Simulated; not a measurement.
Runs of the program on MgSe. The structure is cubic, space group Fm-3m (No. 225). The conventional cell has a = 5.451 Å, b = 5.451 Å, c = 5.451 Å, α = 90.00°, β = 90.00°, γ = 90.00°. Se (site symmetry m-3m) has 6 Mg at 2.73 Å as nearest neighbours. Around Mg (site symmetry m-3m) lie 6 Se at 2.73 Å.

```tsv
task	level	cell	k mesh	smearing	gap on the mesh (eV)	pressure (GPa)	relaxed volume (Å³/atom)
single point	PBE	as given	8 × 8 × 8	gaussian 0.016 eV	1.82	2.0	-
single point	PBE	as given	8 × 8 × 8	gaussian 0.027 eV	1.82	2.0	-
relaxation of cell and atoms	RPBE+D4	relaxed	8 × 8 × 8	fermi-dirac 0.05 eV	1.99	0.0	19.87
single point	PBE	as given	8 × 8 × 8	gaussian 0.03 eV	1.82	2.0	-
single point	PBE	as given	8 × 8 × 8	gaussian 0.024 eV	1.82	2.0	-
relaxation of cell and atoms	PBE+D4	relaxed	8 × 8 × 8	fermi-dirac 0.05 eV	(b)	0.0	20.15
phonons	LDA	as given	6 × 6 × 6	fixed	1.66	-	-
single point	PBE	as given	8 × 8 × 8	gaussian 0.028 eV	1.82	2.0	-
relaxation of cell and atoms	revPBE+D4	relaxed	8 × 8 × 8	fermi-dirac 0.05 eV	1.96	0.0	19.99
single point	PBE	as given	8 × 8 × 8	gaussian 0.02 eV	1.82	2.0	-
relaxation of cell and atoms	revPBE+D3(BJ)	relaxed	8 × 8 × 8	fermi-dirac 0.05 eV	2.00	0.0	(a)
single point	PBE	as given	8 × 8 × 8	gaussian 0.019 eV	1.82	2.0	-
```

Alike in all rows: potentials or basis built-in PAW; no spin polarisation; cutoff (eV) 420.

Estimate the missing entries.

(a) 19.55; (b) 1.83.

Caveats: the plane-wave basis is chosen anew once the cell has moved, so the energies of steps on either side of that aren't comparable (some runs); the PAW data sets come from PBE, with cores solved anew for the run's functional, which leaves a small shift of forces and pressure (some runs).

A k mesh can miss the band edges, and the runs leave out spin-orbit coupling on Se.

Wall times: PBE single point (7 runs, 2 atoms), 0.28 to 1.1 s each; revPBE+D3(BJ) cell relaxation (2 atoms), 1.2 s; revPBE+D4 cell relaxation (2 atoms), 1.2 s; RPBE+D4 cell relaxation (2 atoms), 1.2 s; PBE+D4 cell relaxation (2 atoms), 3.1 s; LDA phonon run, 4.8 s. They ran on 2 threads of AMD EPYC 9R45 (Zen 5) or Arm Neoverse V2. The times give a sense of scale, and aren't a controlled comparison. The hosts were shared, and the program was a development build.
